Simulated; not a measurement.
NbRu: pressure against volume per atom

Periodic Kohn-Sham DFT of a crystal at fixed atoms; pressure and stress are positive in compression; the energy is the free energy less that of spherical unpolarised free atoms; site moments are those in the method's own spheres, positive along +z. The results are calculated, by an electronic-structure code.

Cell of the first row (space group Pm-3m, No. 221):
```
NbRu
1.0
      3.1325     0.0000     0.0000
      0.0000     3.1325     0.0000
      0.0000     0.0000     3.1325
Nb Ru
1 1
Direct
  0.00000 0.00000 0.00000
  0.50000 0.50000 0.50000
```

Settings of every row: method frozen-core PAW; functional PBEsol; relativity scalar; k mesh 10x10x10; filling fermi-dirac; smearing width 0.03 eV; wave cutoff 420 eV; paw set soft_2.

Atom start moment: 0 on all atoms.

Limits: PAW files made with PBE; the cell comes from a prototype or a list of computed structures and needn't be the stable phase.

| row | volume per atom (Å³) | pressure (GPa) |
| --- | --- | --- |
| 1 | 15.368 | 1.835 |
| 2 | 15.773 | -4.625 |
| 3 | 16.177 | -10.255 |
| 4 | 16.582 | ? |
| 5 | 16.986 | -19.389 |

Question: what pressure should row 4 give?

Worked fit of pressure. Take u = (V_r/V)^(2/3) − 1 with V_r = 15.975 Å³ an atom, which is twice the finite (Eulerian) strain; such expansions in the strain, on which the Birch-Murnaghan equation of state is built, carry the rest volume and the bulk modulus. The shown rows have u = 0.02616, 0.00852, -0.00834, -0.04008. Least squares give pressure = −7.5374 + 333.576 × u + 944.87 × u² GPa; a straight line predicts inner rows, each left out in turn, worse (root mean square 0.65 against 0.0034 GPa). The rows lie off it by -0.001, 0.002, -0.001, 0.000. The pressure vanishes at u = 0.0213, or V = 15.48 Å³ an atom, and there the bulk modulus at fixed shape and fractions is B = −V dP/dV = (2/3)(1 + u) dP/du = 255 GPa. The withheld row has u = -0.02456, so the fit gives −7.5374 + 333.576 × (-0.02456) + 944.87 × (-0.02456)² = -15.160 GPa.

The calculation gave -15.146 GPa. The fit lies 0.014 GPa (0.066 % of the column's range) below it; its largest miss of a shown row is 0.002 GPa.

Time and hardware: 5 timed runs behind this (inputs of 2 atoms) needed 3.9 to 18 s of wall time each (median 4 s), on one thread of Arm Neoverse V1. Launch command: `dft run input.yaml --threads 1 --pin off --max-ram 2048MiB --backend cpu --events-out ev --progress --plain --runs-dir out`. The hosts were shared with other jobs. The program was a development build.
